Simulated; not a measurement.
# RuF6: energies, forces and stress near the listed structure

A set of self-consistent runs on RuF6 under distortions that keep the symmetry, to map its energy surface near the listed cell.

Computed with an electronic-structure code (DFT PBEsol, scalar-relativistic, plane waves, PAW, unless a step's input says otherwise).

2 further runs of the same task are left out: 1 that didn't finish, 1 set aside as unsound or not needed.

### 1 The starting structure

Symmetry: Im-3m, No. 229, cubic system. Conventional cell: a = 6.274 Å, b = 6.274 Å, c = 6.274 Å, α = 90.00°, β = 90.00°, γ = 90.00°. Ru (site symmetry m-3m) has 6 F at 1.83 Å as nearest neighbours. Around F (site symmetry 4mm) lie 1 Ru at 1.83 Å.

Coordinates:

```
Ru F
1.0
    -3.13697    3.13697    3.13697
     3.13697   -3.13697    3.13697
     3.13697    3.13697   -3.13697
Ru F
1 6
Direct
  0.00000 0.00000 0.00000
  0.00000 0.29155 0.29155
  0.00000 0.70845 0.70845
  0.29155 0.00000 0.29155
  0.70845 0.00000 0.70845
  0.29155 0.29155 0.00000
  0.70845 0.70845 0.00000
```

The structure comes from the Materials Project (structure only).

### 2 A change within the space group

Against the listed cell: strain xx, yy, zz, yz, xz, xy = -2.2, -2.2, -2.2, +0.0, +0.0, +0.0 %; atoms moved by 0.06 Å root mean square, at most 0.06 Å.

Contents of input.yaml:

```yaml
crystal:
  lattice:
    - [-3.0690554637, 3.0690554637, 3.0690554637]
    - [3.0690554637, -3.0690554637, 3.0690554637]
    - [3.0690554637, 3.0690554637, -3.0690554637]
  atoms:
    - { symbol: Ru, position: [0.0, 0.0, 0.0], spin: 1.06 }
    - { symbol: F, position: [0.0, 0.2812180544, 0.2812180544] }
    - { symbol: F, position: [0.0, 0.7187819456, 0.7187819456] }
    - { symbol: F, position: [0.2812180544, 0.0, 0.2812180544] }
    - { symbol: F, position: [0.7187819456, 0.0, 0.7187819456] }
    - { symbol: F, position: [0.2812180544, 0.2812180544, 0.0] }
    - { symbol: F, position: [0.7187819456, 0.7187819456, 0.0] }
basis:
  ecutwfc: 420
kpoints:
  mp_grid: { grid: [8, 8, 8] }
hamiltonian:
  xc: pbesol
scf:
  occupations: { method: gaussian, width: 0.1 }
output:
  forces: true
  stress: true
  eigenvalues: true
  populations: true
  write_density: true
  write_potential: true
  elf: true
  volumetric_format: npy
magnetization:
  spin_polarized: true
```

Command:

```sh
$ dft run input.yaml --threads 1 --pin off --max-ram 2560MiB --backend cpu --events-out ev --progress --plain --runs-dir out
```

Standard output, cut to the lines that bear on the results:

```text
Warning: RAYON_NUM_THREADS=1 ignored (pool sized by the plan → 1); use --threads N
[...]
Pseudopotentials: kind: paw
Pseudopotential: Ru, paw, valence charge 16, recommended cutoff 420 eV (normal), Ru.paw
Pseudopotential: F, paw, valence charge 7, recommended cutoff 420 eV (normal), F.paw
Functional definition: PBEsol
[...]
Crystal: 7 atoms, lattice volume = 115.631 Å³
Basis set: ecut = 420 eV, 2243 PW (Γ), exchange–correlation on 72×72×72 points (8 copies of the dense FFT grid, shifted against one another)
Bands: 37, of which v1, the nominal top of the filled ones, is band 29 counted from 1 (28 counted from 0)
Symmetry: 48 space group operations
Space group: Im-3m (ITA 229), of the structure as read, at distance tolerance 4.9e-5 Å
Magnetic group: BNS 229.140 (UNI 1642), of the structure as read, at distance tolerance 4.9e-5 Å
k-points: 29 of 512
[...]
Starting moments: Σ|m| = 1.06 μB on 1 of 7 sites
[...]
SCF iter   1: F=—  HF=-10613.057543 eV  |F-HF|=—  |Δ(HF+E_count)|=         —  Δρ=3.12e-2 (↑3.12e-2 ↓2.61e-2)  dr2=7.83e-1  dr2_m=4.62e-1  M=2.000 μB ∫|m|=2.012 μB  β_m=0.30  ethr=1.36e-3  ⟨swp⟩=1.6  Hψ=11440  notcnv=0
[...]
SCF iter  11: F=-10612.313742 eV  HF=-10612.313742 eV  |F-HF|=2.17e-8  |Δ(HF+E_count)|=   9.79e-8  Δρ=2.18e-6 (↑2.18e-6 ↓2.09e-6)  dr2=2.32e-8  dr2_m=1.51e-10  M=2.000 μB ∫|m|=2.038 μB  ethr=1.72e-10  ⟨swp⟩=10.7  Hψ=14080  notcnv=0
[...]
SCF converged after 11 iterations
Magnetization: 2.0000 μB (30.0000 up, 28.0000 down)
Absolute magnetization: 2.0402 μB (∫|ρ↑−ρ↓|, with the PAW one-centre terms)
Spin contamination: 0.0057 ħ² per cell (⟨S²⟩ above its minimum at these occupations)
[...]
Free energy (F): -10612.313742 eV
[...]
E sigma→0 (E₀):  -10612.285587 eV
Entropy (-TS):   -0.056309 eV (-8.044 meV/atom)
Fermi energy:    0.658019 eV
[...]
--- Forces (eV/Å), atoms counted from 1 ---
  atom   1  Ru    -0.00000000     0.00000000     0.00000000
  atom   2  F      4.30514300    -0.00000000    -0.00000000
  atom   3  F     -4.30514300     0.00000000     0.00000000
  atom   4  F      0.00000000     4.30514300    -0.00000000
  atom   5  F     -0.00000000    -4.30514300     0.00000000
  atom   6  F     -0.00000000     0.00000000     4.30514300
  atom   7  F      0.00000000    -0.00000000    -4.30514300
[...]
--- Stress (GPa, compression-positive) ---
       21.247746       0.000000       0.000000
        0.000000      21.247746       0.000000
       -0.000000       0.000000      21.247746
  P = ⅓ Tr σ = 21.2477 GPa (212.477 kbar)
--- Band table (eV; the first three rows and the last of 58) ---
[...]
--- Löwdin populations: 7 sites ---
  site symbol       q [e]    m [muB]
     0     Ru     13.9061     1.1585
     1      F      7.2998     0.1313
     2      F      7.2998     0.1313
     3      F      7.2998     0.1313
     4      F      7.2998     0.1313
     5      F      7.2998     0.1313
     6      F      7.2998     0.1313
  spilling = 0.005084 (of n_electrons = 58.000000)
```

It took 16 s on 1 thread of an x86-64 CPU, shared host; peak memory 0.56 GiB.

By site:

```tsv
atom	moment in the atom's sphere (μB)	Löwdin electrons
Ru1	0.88	13.91
F2	0.10	7.30
F3	0.10	7.30
F4	0.10	7.30
F5	0.10	7.30
F6	0.10	7.30
F7	0.10	7.30
```

The Löwdin counts miss 0.29 of the 58 electrons, which the atomic orbitals do not span, so they are no charges.

Axes a, b and c in the maps are those of this run's conventional cell (a, b, c = 6.138, 6.138, 6.138 Å).

Density in a lattice plane of the grid's cell (edges 6.14 and 6.14 Å, at 0.000 of the third edge), which holds Ru and F.

Ten even steps from ' ' (0.00 e/Å³) to '@' (12.87 e/Å³):
```
**++--....::++**--..          ..--**++::....--++
--::..      ....                  ....      ..::
....                                          ..
--::..                                      ..::
%%**::                                      ::**
@@**::                                      ::**
==::..                                      ..::
                                                
                                                
                                                
                                                
                                                
==::..                                      ..::
@@**::                                      ::**
%%**::                                      ::**
--::..                                      ..::
....                                          ..
--::..      ....                  ....      ..::
**++--....::++**--..          ..--**++::....--++
####==....==%%@@**..          ..**@@%%==....==##
```
Columns run along the first of these edges and rows up along the second, over one cell in 24 and 20 even steps from the bottom left corner. Atoms in the plane (fractional): Ru at (0.00, 0.00), F at (0.28, 0.00), F at (0.72, 0.00), F at (0.00, 0.28), F at (0.00, 0.72).

ELF in the same plane.

Ten even steps from ' ' (0.00) to '@' (0.83):
```
**####--++%%%%%%@@@@##::  ::##@@@@%%%%%%++--####
****++::--##@@@@@@%%++..  ..++%%@@@@@@##--::++**
==--::....::++####++::      ::++####++::....::--
%%%%##==..  ..::::..          ..::::..  ..==##%%
++##@@%%--                              --%%@@##
**%%@@@@++..                          ..++@@@@%%
@@@@@@%%++..                          ..++%%@@@@
@@%%##++::                              ::++##%%
----::..                                  ..::--
                                                
----::..                                  ..::--
@@%%##++::                              ::++##%%
@@@@@@%%++..                          ..++%%@@@@
**%%@@@@++..                          ..++@@@@%%
++##@@%%--                              --%%@@##
%%%%##==..  ..::::..          ..::::..  ..==##%%
==--::....::++####++::      ::++####++::....::--
****++::--##@@@@@@%%++..  ..++%%@@@@@@##--::++**
**####--++%%%%%%@@@@##::  ::##@@@@%%%%%%++--####
..++##--++%%++++%%@@##::  ::##@@%%++++%%++--##++
```
Columns run along the first of these edges and rows up along the second, over one cell in 24 and 20 even steps from the bottom left corner. Atoms in the plane (fractional): Ru at (0.00, 0.00), F at (0.28, 0.00), F at (0.72, 0.00), F at (0.00, 0.28), F at (0.00, 0.72).

Both are smooth fields of the valence electrons: close to the nuclei they are not physical.

Spin density (up less down) in a lattice plane of the grid's cell (edges 6.14 and 6.14 Å, at 0.000 of the third edge), which holds Ru and F.

Ten even steps from ' ' (-0.03 e/Å³) to '@' (0.93 e/Å³):
```
++**==..    ..::..              ..::..    ..==**
  ::::..                                  ..::::
                                                
                                                
  ..                                          ..
::::..                                      ..::
                                                
                                                
                                                
                                                
                                                
                                                
                                                
::::..                                      ..::
  ..                                          ..
                                                
                                                
  ::::..                                  ..::::
++**==..    ..::..              ..::..    ..==**
@@**..        ::                  ::        ..**
```
Columns run along the first of these edges and rows up along the second, over one cell in 24 and 20 even steps from the bottom left corner. Atoms in the plane (fractional): Ru at (0.00, 0.00), F at (0.28, 0.00), F at (0.72, 0.00), F at (0.00, 0.28), F at (0.00, 0.72).

The highest ELF values outside the cores: 0.83 beside F, off the lines to its neighbours, 0.5 Å from F; 0.83 in the shell around F, 0.6 Å from F.

### 3 Changing settings: scf.algorithm density_mixing, mixing.algorithm broyden, mixing.beta 0.1

Changes to input.yaml since step 2:

```diff
@@ -21,11 +21,8 @@
   occupations: { method: gaussian, width: 0.1 }
+  algorithm: density_mixing
+  mixing: { algorithm: broyden, beta: 0.1 }
 output:
   forces: true
+  eigenvalues: true
   stress: true
-  eigenvalues: true
-  populations: true
-  write_density: true
-  write_potential: true
-  elf: true
-  volumetric_format: npy
 magnetization:
```

Command:

```sh
$ dft run input.yaml --threads 1 --pin off --max-ram 2560MiB --backend cpu --events-out ev --progress --plain --runs-dir out
```

Standard output, cut to the lines that bear on the results:

```text
Warning: RAYON_NUM_THREADS=1 ignored (pool sized by the plan → 1); use --threads N
[...]
Pseudopotentials: kind: paw
Pseudopotential: Ru, paw, valence charge 16, recommended cutoff 420 eV (normal), Ru.paw
Pseudopotential: F, paw, valence charge 7, recommended cutoff 420 eV (normal), F.paw
Functional definition: PBEsol
[...]
Crystal: 7 atoms, lattice volume = 115.631 Å³
Basis set: ecut = 420 eV, 2243 PW (Γ), exchange–correlation on 72×72×72 points (8 copies of the dense FFT grid, shifted against one another)
Bands: 37, of which v1, the nominal top of the filled ones, is band 29 counted from 1 (28 counted from 0)
Symmetry: 48 space group operations
Space group: Im-3m (ITA 229), of the structure as read, at distance tolerance 4.9e-5 Å
Magnetic group: BNS 229.140 (UNI 1642), of the structure as read, at distance tolerance 4.9e-5 Å
k-points: 29 of 512
[...]
Starting moments: Σ|m| = 1.06 μB on 1 of 7 sites
[...]
Magnetization: 2.0000 μB (30.0000 up, 28.0000 down)
Absolute magnetization: 2.0402 μB (∫|ρ↑−ρ↓|, with the PAW one-centre terms)
Spin contamination: 0.0057 ħ² per cell (⟨S²⟩ above its minimum at these occupations)
[...]
Free energy (F): -10612.313742 eV
[...]
E sigma→0 (E₀):  -10612.285587 eV
Entropy (-TS):   -0.056309 eV (-8.044 meV/atom)
Fermi energy:    0.657919 eV
[...]
--- Forces (eV/Å), atoms counted from 1 ---
  atom   1  Ru    -0.00000000     0.00000000     0.00000000
  atom   2  F      4.30510889    -0.00000000     0.00000000
  atom   3  F     -4.30510889     0.00000000     0.00000000
  atom   4  F      0.00000000     4.30510889     0.00000000
  atom   5  F     -0.00000000    -4.30510889    -0.00000000
  atom   6  F      0.00000000     0.00000000     4.30510889
  atom   7  F      0.00000000     0.00000000    -4.30510889
[...]
--- Stress (GPa, compression-positive) ---
       21.247888       0.000000      -0.000000
       -0.000000      21.247888      -0.000000
        0.000000       0.000000      21.247888
  P = ⅓ Tr σ = 21.2479 GPa (212.479 kbar)
--- Band table (eV; the first three rows and the last of 58) ---
[...]
```

It took 16 s on 1 thread of an x86-64 CPU, shared host; peak memory 0.57 GiB.

```tsv
run	ending	energy change	pressure (GPa)	gap (eV)	abs. moment (μB)	force (eV/Å)	cycles	time
step 2	converged	0	21.2	0.00	2.04	4.31	11	16 s
variant	converged	0.0 meV/atom	21.2	0.00	2.04	4.31	16	16 s
```

The changed solver and mixing doesn't alter the result here (within 0.5 meV/atom).

(Continued in part 2 of 2.)
